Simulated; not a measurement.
GaBi, space group F-43m: an equation of state with a fit, run with an electronic-structure code, Python API.

`eos_gabi.py`:
```python
import dft as az
from ase.eos import EquationOfState
from ase.units import GPa
import numpy as np

VECTORS = np.array([
    [0.0, 3.182664, 3.182664],
    [3.182664, 0.0, 3.182664],
    [3.182664, 3.182664, 0.0],
])
SITES = [
    ('Ga', (0.25, 0.25, 0.25)),
    ('Bi', (0.0, 0.0, 0.0)),
]


def crystal_on(cell):
    crystal = az.Crystal(lattice=az.Lattice.of(cell))
    for symbol, position in SITES:
        crystal = crystal.atom(symbol, position)
    return crystal

volumes, energies, pressures = [], [], []
for scale in np.linspace(0.95, 1.07, 5):
    cell = VECTORS * scale ** (1 / 3)
    model = (
        crystal_on(cell).calculation()
        .basis(21 * az.Ha)
        .occupations(az.OccupationsMethod.COLD, width=0.1)
        .kpoints(6, 6, 6)
        .stress()
    )
    r = model.run(threads=1, backend='cpu').report
    volumes.append(abs(np.linalg.det(cell)) / len(SITES))
    energies.append(r['free_energy_ev'] / len(SITES))
    pressures.append(np.trace(r['stress_gpa']) / 3)
    print(f'V = {volumes[-1]:8.4f} A^3/atom  F = {energies[-1]:.5f} eV/atom  P = {pressures[-1]:8.3f} GPa')

eos = EquationOfState(volumes, energies, eos='vinet')
v0, e0, bulk = eos.fit()
print(f'V0 = {v0:.4f} A^3/atom, E0 = {e0:.5f} eV/atom, B = {bulk / GPa:.1f} GPa')
```

From its runs, with one value withheld:

| V (Å³/atom) | F less the lowest row shown (meV/atom) |
| --- | --- |
| 30.626 | 35.67 |
| 31.594 | 15.68 |
| 32.561 | 4.21 |
| 33.528 | 0.00 |
| 34.495 | ? |

What is the missing energy at 34.495 Å³ an atom?

A third-order Birch-Murnaghan fit, E = E0 + (9 V0 B0 / 16) [(t - 1)³ B' + (t - 1)² (6 - 4t)] with t = (V0/V)^(2/3), through the 4 rows shown gives V0 = 33.677 Å³, B0 = 34.9 GPa, B' = 4.46 and E0 = -0.07 meV. At V = 34.495 Å³, t = 0.98412, and the fit extrapolates to 2.00 meV. The run gave 1.97 meV, a miss of 0.02 meV.

Caveats:
- The mesh is modest for a metal, so energies can be off by several to tens of meV an atom and pressures by half a GPa or more; differences at equal mesh fare better.
- Pressure is positive in compression.
- Spin-orbit coupling, which matters for elements this heavy, is left out.
- No functional is typed, so the default, PBE, holds.
- This cell is a computed structure, which may not be the phase found in nature.
- Cost: of the order of 8 core-seconds.
